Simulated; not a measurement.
# MnCl2 (Scacchite) (R-3m): reference runs

Reference runs on MnCl2 (Scacchite): the cell as given and a disturbed copy.

Program: an electronic-structure code. These are calculated values, not measurements. Logs are shortened: lines on timing, memory, paths and dates and some standing lists are left out, and cuts for length are marked.

## (1) The crystal as given

Symmetry: R-3m, No. 166, trigonal system. Conventional cell: a = 3.686 Å, b = 3.686 Å, c = 17.470 Å, α = 90.00°, β = 90.00°, γ = 120.00°. Mn (site symmetry -3m) is surrounded by 6 Cl at 2.58 Å. Cl (site symmetry 3m) has 3 Mn at 2.58 Å as nearest neighbours.

## (2) Single point, PBE, collinear spin, ferromagnetic start

Input file input.yaml:

```yaml
crystal:
  lattice:
    - [1.843, 1.0640565461, 5.8233333333]
    - [-1.843, 1.0640565461, 5.8233333333]
    - [0.0, -2.1281130922, 5.8233333333]
  atoms:
    - { symbol: Mn, position: [0.0, 0.0, 0.0], spin: 4.0 }
    - { symbol: Cl, position: [0.75, 0.75, 0.75] }
    - { symbol: Cl, position: [0.25, 0.25, 0.25] }
hamiltonian:
  xc: pbe
  pseudopotentials: { kind: paw }
magnetization:
  spin_polarized: true
kpoints:
  mp_grid: { grid: [9, 9, 9] }
scf:
  occupations: { method: fermi_dirac, width: 0.05 }
output:
  forces: true
  stress: true
  eigenvalues: true
```

Potentials or basis: built-in PAW.

Started as:

```sh
$ dft run input.yaml --threads 2 --pin off --max-ram 5120MiB --backend cpu --events-out ev --progress --plain --runs-dir out
```

The log of the run:

```text
Warning: RAYON_NUM_THREADS=2 ignored (pool sized by the plan → 2); use --threads N
basis.fft_grid_basis auto: the FFT boxes are laid along the combinations [[1, 0, -1], [0, 1, -1], [0, 0, 1]] of the cell's own vectors, 3.686, 3.686 and 6.200 Å long. The dense box has 25×25×45 points. Along the cell's own vectors, as sized, it would have 45×45×45, 3.24 times as many. Of the 12 symmetry operations that the crystal satisfies within crystal.symmetry.tolerance (time reversal apart; of a slab, those that keep its plane) the dense box along the cell's own vectors carries 12, and the one as laid loses 8 of those. basis.fft_grid_basis: typed keeps the cell's own vectors: state it where this run's energies or levels are differenced outside the engine with another run's, or held beside a run that keeps those vectors.
Engine: dft, aarch64-unknown-linux-gnu
Pseudopotentials: kind: paw
Pseudopotential: Mn, paw, valence charge 15, recommended cutoff 420 eV (normal), Mn.paw
Pseudopotential: Cl, paw, valence charge 7, recommended cutoff 420 eV (normal), Cl.paw
Functional definition: PBE
  parameter kappa = 0.804
  parameter beta = 0.06672455060314922
  exchange = pbe_x(kappa = kappa, mu = beta*pi^2/3)
  correlation = pbe_c(beta = beta)
Crystal: 3 atoms, lattice volume = 68.519 Å³
Basis set: ecut = 420 eV, 1333 PW (Γ), FFT grids on a1−a3, a2−a3, a3, exchange–correlation on 50×50×90 points (8 copies of the dense FFT grid, shifted against one another)
Bands: 21, of which v1, the nominal top of the filled ones, is band 15 counted from 1 (14 counted from 0)
Symmetry: 12 space group operations
Space group: R-3m (ITA 166), of the structure as read, at distance tolerance 4.1e-5 Å
Magnetic group: BNS 166.97 (UNI 1327), of the structure as read, at distance tolerance 4.1e-5 Å
k-points: 85 of 729
Non-local potential: Mn, projectors of the file, l = 0: 3, l = 1: 2, l = 2: 3, l = 3: 1
Non-local potential: Cl, projectors of the file, l = 0: 2, l = 1: 2, l = 2: 2
PAW form: soft (Blöchl's): semilocal exchange-correlation on the pseudo side does not see the compensation charge
PAW one-centre angular grid: Mn, 590 points (default); XC on 64 Gauss nodes
PAW one-centre angular grid: Cl, 110 points (default); XC on 64 Gauss nodes
Initial density: superposition of atomic densities (chi_scale 0.1, normalization cell, long waves kept (reshape's long-wave potential 0.22 eV rms))
Starting moments: Σ|m| = 4 μB on 1 of 3 sites
Initial wavefunctions: pseudopotential atomic-orbital guess
Functional: x = pbe(κ = 0.804, μ = 0.2195149727645171), c = pbe(β = 0.06672455060314922)
SCF iter   1: F=—  HF=-6063.644944 eV  |F-HF|=—  |Δ(HF+E_count)|=         —  Δρ=1.03e-1 (↑1.03e-1 ↓8.59e-2)  dr2=3.35e1  dr2_m=1.31e-1  M=4.095 μB ∫|m|=4.095 μB  β_m=0.30  ethr=3.10e-3  ⟨swp⟩=5.8  Hψ=16235  notcnv=0
Mixer restart at iter 1: flushing history
preconditioner: auto → Kerker (q_TF=auto, 2.364 Å⁻¹)  [metal: Δε(μ)=0.001 eV  Ē_g=9.422 eV  σ=0.050 eV  W_gap=0.01  n_scr=16 (ndim 8)  ℏωp=20.6 eV  f_vac=0.043  D(μ)=7.36/eV (n_scr^D=104)]
spin=Collinear: Kerker preconditioning applied to the charge; magnetization (m = ρ↑ − ρ↓) channel mixes plain (no charge-response kernel on spin).
SCF iter   2: F=—  HF=-6062.090408 eV  |F-HF|=—  |Δ(HF+E_count)|=    1.55e0  Δρ=5.45e-2 (↑5.45e-2 ↓2.39e-2)  dr2=4.58e0  dr2_m=7.11e-1  M=5.000 μB ∫|m|=5.000 μB  β_m=0.35  ethr=3.10e-3  ⟨swp⟩=3.1  Hψ=9210  notcnv=0  defer=77
preconditioner: auto → none  [insulator: Δε(μ)=0.657 eV  Ē_g=10.033 eV  σ=0.050 eV  W_gap=1.00  n_scr=16 (ndim 8)  ℏωp=20.6 eV  f_vac=0.033  D(μ)=0.00/eV (n_scr^D=0)  ε∞_Penn≈5.2]
SCF iter   3: F=—  HF=-6061.063811 eV  |F-HF|=—  |Δ(HF+E_count)|=    1.03e0  Δρ=2.17e-2 (↑2.17e-2 ↓2.11e-2)  dr2=1.53e-1  dr2_m=2.43e-1  M=5.000 μB ∫|m|=5.000 μB  β_m=0.45  ethr=3.10e-3  ⟨swp⟩=3.2  Hψ=7554  notcnv=0  defer=140
SCF iter   4: F=—  HF=-6060.870556 eV  |F-HF|=—  |Δ(HF+E_count)|=         —  Δρ=1.16e-2 (↑7.04e-3 ↓1.16e-2)  dr2=2.87e-2  dr2_m=4.62e-2  M=5.000 μB ∫|m|=5.000 μB  β_m=0.45  ethr=5.28e-4  ⟨swp⟩=2.5  Hψ=6922  notcnv=0  defer=158
Mixer restart at iter 4: flushing history
SCF iter   5: F=—  HF=-6060.929203 eV  |F-HF|=—  |Δ(HF+E_count)|=   5.86e-2  Δρ=7.41e-3 (↑5.22e-3 ↓7.41e-3)  dr2=9.12e-3  dr2_m=2.33e-2  M=5.000 μB ∫|m|=5.000 μB  β_m=0.67  ethr=9.91e-5  ⟨swp⟩=2.5  Hψ=6737  notcnv=0  defer=158
SCF iter   6: F=—  HF=-6060.991899 eV  |F-HF|=—  |Δ(HF+E_count)|=   6.27e-2  Δρ=2.98e-3 (↑2.98e-3 ↓2.64e-3)  dr2=6.32e-3  dr2_m=4.30e-3  M=5.000 μB ∫|m|=5.000 μB  β_m=0.74  ethr=3.14e-5  ⟨swp⟩=2.6  Hψ=6865  notcnv=0  defer=158
SCF iter   7: F=—  HF=-6060.997697 eV  |F-HF|=—  |Δ(HF+E_count)|=   5.80e-3  Δρ=1.76e-3 (↑1.76e-3 ↓1.22e-3)  dr2=5.92e-3  dr2_m=1.17e-4  M=5.000 μB ∫|m|=5.000 μB  β_m=0.61  ethr=2.18e-5  ⟨swp⟩=2.0  Hψ=7533  notcnv=0  defer=165
SCF iter   8: F=—  HF=-6060.996005 eV  |F-HF|=—  |Δ(HF+E_count)|=   1.69e-3  Δρ=5.99e-4 (↑5.99e-4 ↓2.10e-4)  dr2=2.86e-4  dr2_m=2.79e-5  M=5.000 μB ∫|m|=5.000 μB  β_m=0.56  ethr=2.04e-5  ⟨swp⟩=2.0  Hψ=6814  notcnv=0  defer=165
SCF iter   9: F=—  HF=-6060.995939 eV  |F-HF|=—  |Δ(HF+E_count)|=   6.61e-5  Δρ=1.31e-4 (↑1.31e-4 ↓4.79e-5)  dr2=1.23e-5  dr2_m=2.78e-6  M=5.000 μB ∫|m|=5.000 μB  β_m=0.61  ethr=9.85e-7  ⟨swp⟩=2.0  Hψ=6293  notcnv=0  defer=165
SCF iter  10: F=—  HF=-6060.995940 eV  |F-HF|=—  |Δ(HF+E_count)|=   1.38e-6  Δρ=4.02e-5 (↑4.02e-5 ↓1.71e-5)  dr2=1.68e-6  dr2_m=2.35e-7  M=5.000 μB ∫|m|=5.000 μB  β_m=0.74  ethr=4.23e-8  ⟨swp⟩=2.4  Hψ=5305  notcnv=0  defer=165
SCF iter  11: F=—  HF=-6060.995942 eV  |F-HF|=—  |Δ(HF+E_count)|=   1.86e-6  Δρ=3.20e-6 (↑3.20e-6 ↓2.85e-6)  dr2=2.44e-9  dr2_m=4.74e-9  M=5.000 μB ∫|m|=5.000 μB  β_m=0.81  ethr=5.80e-9  ⟨swp⟩=2.0  Hψ=5087  notcnv=0  defer=165
SCF iter  12: F=-6060.995942 eV  HF=-6060.995942 eV  |F-HF|=2.40e-9  |Δ(HF+E_count)|=   3.81e-9  Δρ=1.29e-6 (↑7.57e-7 ↓1.29e-6)  dr2=3.12e-9  dr2_m=2.38e-10  M=5.000 μB ∫|m|=5.000 μB  ethr=8.40e-12  ⟨swp⟩=4.3  Hψ=14268  notcnv=0
SCF 1 converged in 12 iterations: F = -6060.995942 eV  dr2 = 3.12e-9
SCF converged after 12 iterations
Magnetization: 5.0000 μB (17.0000 up, 12.0000 down)
Absolute magnetization: 5.0000 μB (∫|ρ↑−ρ↓|, with the PAW one-centre terms)
Spin contamination: 0.0063 ħ² per cell (⟨S²⟩ above its minimum at these occupations)
Per-site moments (μB) at R_I (Å): [(4.411833639659579, 1.0636035558823118), (0.1133537581803089, 1.0636035558823123), (0.11335375818030892, 1.0636035558823118)]
Free energy (F): -6060.995942 eV
Harris-Foulkes:  -6060.995942 eV  (|F-HF|=2.40e-9)
Internal energy: -6060.995942 eV  (E = F + TS)
E sigma→0 (E₀):  -6060.995942 eV
Fermi energy:    5.661709 eV
--- Per-component energies (eV) ---
  E_band       = -405.850523
  E_kinetic    = 619.234000
  E_local      = -3515.471106  (includes V_loc(G=0)·N_el)
  E_nonlocal   = 311.584464
  E_hartree    = 1433.983752
  E_xc         = -323.807262
  E_vxc        = -383.972192  (∫ρ·V_xc dr)
  E_paw        = -2627.022044  (= ΣΔE_a)
  E_vpaw       = -305.196492  (= ΣTr[D̂ρ^β])
  E_aug_tail   = 0.000169  (compensation charges beyond the density's cutoff)
  E_ewald      = -1959.497915
  E_smearing   = -0.000000  (= −TS)
  E_closure    = 0.000000  (closes the sum)
  Σ components = -6060.995942   (vs F -6060.995942, Δ=0.00e0)
--- Forces (eV/Å), atoms counted from 1 ---
  atom   1  Mn     0.00000000     0.00000000     0.00000000
  atom   2  Cl     0.00000000    -0.00000000    -0.53093694
  atom   3  Cl     0.00000000     0.00000000     0.53093694
  max |Σ_I F_I| component: 2.30e-31 eV/Å
--- Stress (GPa, compression-positive) ---
       -0.430477       0.000000       0.000000
        0.000000      -0.430477      -0.000000
        0.000000      -0.000000      -1.071937
  P = ⅓ Tr σ = -0.6443 GPa (-6.443 kbar)
--- Band table (eV; the first three rows and the last of 170) ---
  k-point 0 ↑: bands = ["-76.1165", "-44.8718", "-44.8679", "-44.8679", "-10.5496", "-9.7877", "-0.3608", "1.0436", "1.0436", "2.7509", "2.7509", "2.9218", "2.9218", "3.0971", "3.1565", "4.6686", "4.6686", "8.0535", "10.0667", "13.2327", "13.2327"]
  k-point 1 ↑: bands = ["-76.1165", "-44.8717", "-44.8686", "-44.8680", "-10.4850", "-9.7747", "-0.2435", "0.9631", "1.0668", "2.2279", "2.4728", "2.8784", "3.0385", "3.1428", "3.2628", "4.5401", "4.6182", "8.5168", "10.5322", "12.6809", "13.4522"]
  k-point 2 ↑: bands = ["-76.1164", "-44.8715", "-44.8703", "-44.8685", "-10.3110", "-9.7451", "0.0598", "0.7956", "1.1118", "1.3397", "2.1892", "2.5995", "2.8767", "3.2589", "3.3447", "4.4019", "4.5393", "9.4358", "11.2665", "12.2526", "13.9009"]
  k-point 84 ↓: bands = ["-71.2050", "-40.0523", "-40.0516", "-40.0465", "-10.1191", "-9.8627", "0.9893", "1.6248", "2.2028", "2.4233", "2.6732", "2.8230", "6.8979", "7.0233", "7.1489", "7.7469", "7.8699", "10.5127", "11.2384", "13.9701", "14.5537"]
```

It took 7.6 s on 2 threads of Arm Neoverse V2, shared host; peak memory 0.47 GiB.

Results:

```
Free energy            : -6060.9959 eV
Pressure               : -0.6 GPa
Largest force          : 0.531 eV/Å
Band gap on the k mesh : 1.73 eV, indirect (least direct gap 1.75 eV)
Net moment             : 5.00 μB per cell
Absolute moment        : 5.00 μB per cell
Site moments           : Mn +4.41; Cl +0.11 μB
```

Forces on the atoms (eV/Å):
```
Mn   0.000  0.000  0.000
Cl   0.000  0.000 -0.531
Cl   0.000  0.000  0.531
```

Stress tensor (GPa, compression positive):
```
-0.43  0.00  0.00
 0.00 -0.43  0.00
 0.00  0.00 -1.07
```

Caveat: odd divisions of the mesh miss points on the zone boundary, where band edges often lie, so the gap on the mesh can be too wide; the cell's inner coordinates are idealised or old, which leaves forces on the atoms; a cell with one magnetic atom can't hold antiferromagnetic order, which such compounds often take. A k mesh can miss the band edges.

## (3) Single point, PBE, collinear spin, ferromagnetic start (atoms moved at random, drawn with an rms of 0.05 Å)

Changes to input.yaml since step 2:

```diff
@@ -6,5 +6,5 @@
   atoms:
-    - { symbol: Mn, position: [0.0, 0.0, 0.0], spin: 4.0 }
-    - { symbol: Cl, position: [0.75, 0.75, 0.75] }
-    - { symbol: Cl, position: [0.25, 0.25, 0.25] }
+    - { symbol: Mn, position: [-0.019999, -0.007217, 0.01944], spin: 4.0 }
+    - { symbol: Cl, position: [0.747398, 0.750716, 0.747982] }
+    - { symbol: Cl, position: [0.245666, 0.249129, 0.262687] }
 hamiltonian:
```

Potentials or basis: built-in PAW.

Started as:

```sh
$ dft run input.yaml --threads 2 --pin off --max-ram 5120MiB --backend cpu --events-out ev --progress --plain --runs-dir out
```

The log of the run:

```text
Warning: RAYON_NUM_THREADS=2 ignored (pool sized by the plan → 2); use --threads N
basis.fft_grid_basis auto: the FFT boxes are laid along the combinations [[1, 0, -1], [0, 1, -1], [0, 0, 1]] of the cell's own vectors, 3.686, 3.686 and 6.200 Å long. The dense box has 25×25×45 points. Along the cell's own vectors, as sized, it would have 45×45×45, 3.24 times as many. basis.fft_grid_basis: typed keeps the cell's own vectors: state it where this run's energies or levels are differenced outside the engine with another run's, or held beside a run that keeps those vectors.
[... 8 set-up lines as earlier in the session ...]
[... 61 lines left out ...]
--- Forces (eV/Å), atoms counted from 1 ---
  atom   1  Mn     0.03977709     0.12459916     0.35457307
  atom   2  Cl    -0.00998371    -0.08460411    -0.46924810
  atom   3  Cl    -0.02979417    -0.03999826     0.11469836
  max |Σ_I F_I| component: 2.33e-5 eV/Å
--- Stress (GPa, compression-positive) ---
        0.456403       0.048261       0.060887
        0.048261       0.292879      -0.128128
        0.060887      -0.128128       0.125030
  P = ⅓ Tr σ = 0.2914 GPa (2.914 kbar)
--- Band table (eV; the first three rows and the last of 730) ---
  k-point 0 ↑: bands = ["-76.0758", "-44.8378", "-44.8297", "-44.8228", "-10.6537", "-9.7964", "-0.3786", "0.9139", "0.9250", "2.6679", "2.7136", "2.9348", "2.9745", "3.0982", "3.2282", "4.7313", "4.7677", "8.1511", "10.0446", "13.1601", "13.2033"]
  k-point 1 ↑: bands = ["-76.0758", "-44.8378", "-44.8299", "-44.8235", "-10.5904", "-9.7821", "-0.2635", "0.8376", "0.9422", "2.1652", "2.4595", "2.8734", "3.0528", "3.1827", "3.3285", "4.6236", "4.6769", "8.6247", "10.5111", "12.6524", "13.3966"]
  k-point 2 ↑: bands = ["-76.0757", "-44.8377", "-44.8303", "-44.8251", "-10.4223", "-9.7469", "0.0285", "0.6608", "0.9876", "1.2991", "2.1703", "2.5977", "2.9268", "3.2997", "3.3906", "4.4678", "4.5928", "9.5755", "11.2181", "12.2817", "13.8924"]
  k-point 364 ↓: bands = ["-71.1744", "-40.0315", "-40.0241", "-40.0181", "-9.8920", "-9.5523", "0.1831", "0.8191", "1.7672", "1.9119", "2.1164", "2.2794", "6.6644", "7.4423", "7.4833", "7.9959", "8.0788", "11.1654", "11.7767", "13.4668", "14.1117"]
```

Wall time 60 s (2 threads of Arm Neoverse V2, shared host); peak memory 1.1 GiB.

What came out:

```yaml
Free_energy: -6061.0095 eV
Pressure: 0.3 GPa
Largest_force: 0.477 eV/Å
Band_gap_on_the_k_mesh: 1.69 eV, indirect (least direct gap 1.72 eV)
Net_moment: 5.00 μB per cell
Absolute_moment: 5.00 μB per cell
Site_moments: Mn +4.36; Cl +0.11 μB
```

Forces in eV/Å, atoms in the order of the input:
```
Mn   0.040  0.125  0.355
Cl  -0.010 -0.085 -0.469
Cl  -0.030 -0.040  0.115
```

Levels at points of the mesh, in eV from the valence-band top:
Spin up:
| k point | band 14 | band 15 | band 16 | band 17 | band 18 | band 19 | band 20 | band 21 |
| --- | --- | --- | --- | --- | --- | --- | --- | --- |
| (0.00, 0.00, 0.00) | -1.74 | -1.61 | -0.11 | -0.07 | 3.31 | 5.20 | 8.32 | 8.36 |
Spin down:
```csv
k point,band 10,band 11,band 12,band 13,band 14,band 15
"(0.00, 0.00, 0.00)",-1.83,-1.76,-1.56,2.09,2.09,2.35
```

Caveat: odd divisions of the mesh miss points on the zone boundary, where band edges often lie, so the gap on the mesh can be too wide; the cell's inner coordinates are idealised or old, which leaves forces on the atoms; a cell with one magnetic atom can't hold antiferromagnetic order, which such compounds often take. A k mesh can miss the band edges.
